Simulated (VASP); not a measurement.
**MgSe: single point with PBE**

Crystal: MgSe.

```xyz
2
Lattice="4.1987 0.0000 0.0000 2.0993 3.6362 0.0000 2.0993 1.2121 3.4282" Properties=species:S:1:pos:R:3 pbc="T T T"
Se    6.2980    3.6362    2.5712
Mg    0.0000    0.0000    0.0000
```

The cell comes from a database or a generator and needn't be the stable form of this composition.

* Program: VASP 6.6.1
* Task: single point
* Functional: PBE
* Potentials or basis: VASP PAW PBE potentials, release 54 (Se, Mg)
* Cutoff: 520 eV
* k mesh: 8 × 8 × 8
* Occupations: gaussian, width 0.02 eV
* Spin: no spin polarisation

| Item | Value |
| --- | --- |
| Pressure | 1.3 GPa |
| Band gap on the k mesh | 2.66 eV, direct |

Levels at points of the mesh, in eV from the valence-band top:
```csv
k point,band 2,band 3,band 4,band 5,band 6,band 7
"(0.00, 0.00, 0.00)",0.00,0.00,0.00,2.66,7.13,7.13
"(0.50, 0.00, 0.00)",-3.22,-0.37,-0.37,4.24,6.94,6.94
"(0.50, 0.50, 0.00)",-2.95,-1.11,-1.11,3.43,4.90,10.75
```

Run time: 33 s on 1 thread of AMD EPYC 7R43 64-Core Processor (Zen 3), with other jobs on the host, peak memory 0.15 GiB.

PBE gaps usually lie below the measured ones, often by a third to a half.
